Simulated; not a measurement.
TePt, 4 atoms in the cell. The structure is trigonal, space group R-3m (No. 166). The conventional cell has a = 3.963 Å, b = 3.963 Å, c = 19.983 Å, α = 90.00°, β = 90.00°, γ = 120.00°. Pt (site symmetry 3m) is surrounded by 3 Te at 2.59 Å and 3 Pt at 2.72 Å. Around Te (site symmetry 3m) lie 3 Pt at 2.59 Å. 

| Item | Value |
| --- | --- |
| Program | unnamed code |
| Task | single point |
| Functional | PBE |
| Potentials or basis | built-in PAW |
| Cutoff | 420 eV (not typed: the program's choice for these potentials) |
| k mesh | 8 × 8 × 8 |
| Occupations | gaussian, width 0.011 eV |
| Spin | no spin polarisation |

Potentials or basis: built-in PAW.

Run with:

```sh
$ dft run input.yaml --threads 2 --pin off --max-ram 5632MiB --backend cpu --events-out ev --progress --plain --runs-dir out
```

Hardware: 2 threads of Intel(R) Xeon(R) Platinum 8488C (Sapphire Rapids) (shared host).

How long does it take, and how much memory?

It took 3.5 s on 2 threads of Intel(R) Xeon(R) Platinum 8488C (Sapphire Rapids), on a shared host, peak memory 0.53 GiB. Counts: scf iterations 7, plane waves 1775, k points 65, bands 41.
